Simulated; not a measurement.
Crystal: MnRh.

```xyz
2
Lattice="3.0440 0.0000 0.0000 0.0000 3.0440 0.0000 0.0000 0.0000 3.0440" Properties=species:S:1:pos:R:3 pbc="T T T"
Rh    1.5220    1.5220    1.5220
Mn    0.0000    0.0000    0.0000
```

Base run:

```yaml
Program: an electronic-structure code
Functional: PBE
Potentials_or_basis: built-in PAW
Cutoff: "420 eV (not typed: the program's choice for these potentials)"
k_mesh: 9 × 9 × 9
Occupations: fermi-dirac, width 0.05 eV
Spin: collinear spin, random start
Starting_moments: "[-0.05, -1.83] μB"
```

Its results: band gap on the k mesh none (metal or under the smearing width); pressure -2.0 GPa.

**Question.** After a change of settings the same cell gave: band gap on the k mesh none (metal or under the smearing width); pressure -19.3 GPa. Which change was it?
A. spin from collinear spin, random start to collinear spin, ferrimagnetic start; moments at the start from [-0.05, -1.83] to [0.6, -2.0]
B. spin from collinear spin, random start to collinear spin, ferromagnetic start; moments at the start from [-0.05, -1.83] to [2.1, 5.5]
C. spin from collinear spin, random start to no spin polarisation
D. spin from collinear spin, random start to collinear spin, ferromagnetic start; moments at the start from [-0.05, -1.83] to [0.6, 4.0]

**Answer.** C.

Timing: 6 timed runs behind this (PBE single point; inputs of 2 atoms) needed 0.44 to 2.3 s of wall time each (median 0.95 s), on 2 threads of AMD EPYC 9R45 (Zen 5) or Intel Xeon Platinum 8375C (Ice Lake). Launch command: `dft run input.yaml --threads 2 --pin off --max-ram 5632MiB --backend cpu --events-out ev --progress --plain --runs-dir out`. The hosts were shared, and the program was a development build.
